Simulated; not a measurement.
GdSe:

```
Gd Se
1.0
     0.00000    2.88550    2.88550
     2.88550    0.00000    2.88550
     2.88550    2.88550    0.00000
Gd Se
1 1
Direct
  0.00000 0.00000 0.00000
  0.50000 0.50000 0.50000
```

Base run:

- Program: an electronic-structure code
- Functional: LDA
- Potentials or basis: all-electron LAPW, scalar-relativistic
- Cutoff: 228 eV (chosen from the basis error)
- Basis error allowed: 0.001 eV/atom
- k mesh: 8 × 8 × 8
- Occupations: fermi-dirac, width 0.05 eV
- Spin: collinear spin, ferromagnetic start
- Starting moments: [7.0, 0.0] μB

Its results: pressure -2.7 GPa; net moment 6.74 μB per cell; site moments Gd +6.77; Se -0.03 μB.

Question: The run is repeated on the same cell with these changes: functional from LDA to PBEsol. What comes out?

Answer: Pressure -0.5 GPa; net moment 6.75 μB per cell; site moments Gd +6.79; Se -0.04 μB.

PBEsol binds less tightly than LDA, so the same cell stands under more pressure.

Caveats: an open f shell can end in a state above the lowest; a cell with one magnetic atom can't hold antiferromagnetic order, which such compounds often take.

Wall times with 2 atoms in the input: LDA band structure, 30 s; PBEsol band structure, 31 s. They ran on 2 threads of Intel Xeon Platinum 8259CL (Skylake/Cascade Lake). The times give a sense of scale, and aren't a controlled comparison. The hosts were shared, and the program was a development build.
